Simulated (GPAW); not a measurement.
Write an ASE script for GPAW 26.7.0 that does the following.

* Task: single point
* Functional: PBE
* Potentials or basis: GPAW PAW data sets (gpaw-data 1.2.1)
* Cutoff: 600 eV
* Basis: pw
* k mesh: 8 × 8 × 8
* Occupations: fermi-dirac, width 0.05 eV
* Spin: collinear spin, ferromagnetic start
* Starting moments: [0.0, 3.0] μB
* Maxiter: 150

Crystal: CrTe.

```xyz
2
Lattice="0.0000 2.8605 2.8605 2.8605 0.0000 2.8605 2.8605 2.8605 0.0000" Properties=species:S:1:pos:R:3 pbc="T T T"
Te    2.8605    2.8605    2.8605
Cr    0.0000    0.0000    0.0000
```

The cell comes from a database or a generator and needn't be the stable form of this composition.

The input as run:

run.py

```python
from ase import Atoms
from ase.dft.bandgap import bandgap
from ase.io import write
from ase.units import Bohr, GPa
from gpaw import GPAW, PW
from gpaw.elf import elf_from_dft_calculation

atoms = Atoms(['Te', 'Cr'],
              cell=[[0.0, 2.860465, 2.860465],
                    [2.860465, 0.0, 2.860465],
                    [2.860465, 2.860465, 0.0]],
              scaled_positions=[[0.5, 0.5, 0.5],
                                [0.0, 0.0, 0.0]],
              pbc=True)
atoms.set_initial_magnetic_moments([0.0, 3.0])

calc = GPAW(mode=PW(600),
            xc='PBE',
            kpts={'size': (8, 8, 8), 'gamma': True},
            occupations={'name': 'fermi-dirac', 'width': 0.05},
            nbands=15,
            convergence={'density': 1e-05, 'energy': 1e-05},
            maxiter=150,
            txt='gpaw.txt')
atoms.calc = calc
energy = atoms.get_potential_energy()
forces = atoms.get_forces()
stress = atoms.get_stress()
calc.write('gs.gpw')
write('result.traj', atoms)
print(f'Energy: {energy:.6f} eV')
print('Forces (eV/A):')
print(forces.round(4))
print('Stress (GPa):', (stress / GPa).round(3))
print('Moments:', calc.get_magnetic_moments().round(3))
print('Fermi level:', round(calc.get_fermi_level(), 4), 'eV')
print(f'Gap: {bandgap(calc)[0]:.4f} eV, direct: {bandgap(calc, direct=True)[0]:.4f} eV')

# fields on the real-space grid
write('density.cube', atoms, data=calc.get_pseudo_density() * Bohr**3)
write('potential.cube', atoms, data=calc.get_electrostatic_potential())
write('spin.cube', atoms, data=(calc.get_pseudo_density(spin=0) - calc.get_pseudo_density(spin=1)) * Bohr**3)
write('elf.cube', atoms, data=elf_from_dft_calculation(calc).data)
```

Potentials or basis: GPAW PAW data sets (gpaw-data 1.2.1), pw.

Command:

```console
$ OMP_NUM_THREADS=1 python run.py
```

It gave:

```yaml
Pressure: -0.4 GPa
Band_gap_on_the_k_mesh: none (metal or under the smearing width)
Net_moment: 3.99 μB per cell
Site_moments: Te -0.10; Cr +3.49 μB
```

Caveat: a cell with one magnetic atom can't hold antiferromagnetic order, which such compounds often take.

It took 36 s on 1 thread of Arm Neoverse V1 (shared host), peak memory 0.18 GiB.
